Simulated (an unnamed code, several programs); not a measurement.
An 8-atom cell of Rb₃Au₃Sb₂ started from a crystallographic database, relaxed with r2SCAN in the unnamed code (plane waves, PAW): it is trigonal, R-3m (No. 166); a = 6.535 Å, c = 21.864 Å in the conventional setting, 33.69 Å³ an atom. Rb is surrounded by 6 Au at 4.10 Å and 6 Sb at 4.16 Å and 6 Rb at 4.22 Å; Rb is surrounded by 4 Rb at 3.53–4.22 Å and 4 Sb at 3.64–3.77 Å and 6 Au at 3.71 Å; Sb is surrounded by 3 Au at 2.67 Å and 7 Rb at 3.64–4.16 Å; Au is surrounded by 2 Sb at 2.67 Å and 6 Rb at 3.71–4.10 Å. The cell was then scaled with its shape and fractional coordinates held, which makes it stiffer than a relaxed compression. The values are computed, spin-unpolarised, and not measurements.

```csv
V (Å³/atom),E (meV/atom)
31.670,15.77
32.681,3.69
33.692,0.00
35.713,12.48
```

(1) Pass a cubic E = c₀ + c₁u + c₂u² + c₃u³, with u = V − 33.439 Å³, through these points.

(2) Where is the minimum, and what bulk modulus follows?

(3) Predict the energy and the pressure at the withheld volume, 34.702 Å³.

Results:

(1) c₀ = 0.21, c₁ = -1.727, c₂ = 3.618, c₃ = -0.2136 (meV and Å³).

(2) dE/du = 0 at u = +0.244, so V₀ = 33.68 Å³. B = V₀ d²E/dV² = 33.68 × (2c₂ + 6c₃u) = 33.68 × 6.924 = 233 meV/Å³, and 1 meV/Å³ is 0.16022 GPa: 37 GPa. A third-order Birch-Murnaghan fit to all five points gives 33.69 Å³ and 37 GPa.

(3) With u = +1.263: E ≈ 3.37 meV and P = −dE/dV ≈ -1.02 GPa. The run gives 3.32 meV and, from its stress, -1.02 GPa.

Cost: 5 of the runs behind this (r2SCAN single point; inputs of 8 atoms) took 15 to 19 s of wall time each (median 15 s), on 2 threads of Arm Neoverse V2. Launch command: `dft run input.yaml --threads 2 --pin off --max-ram 3686MiB --backend cpu --events-out ev --progress --plain --runs-dir out`. The hosts were shared, and the unnamed code was a development build.
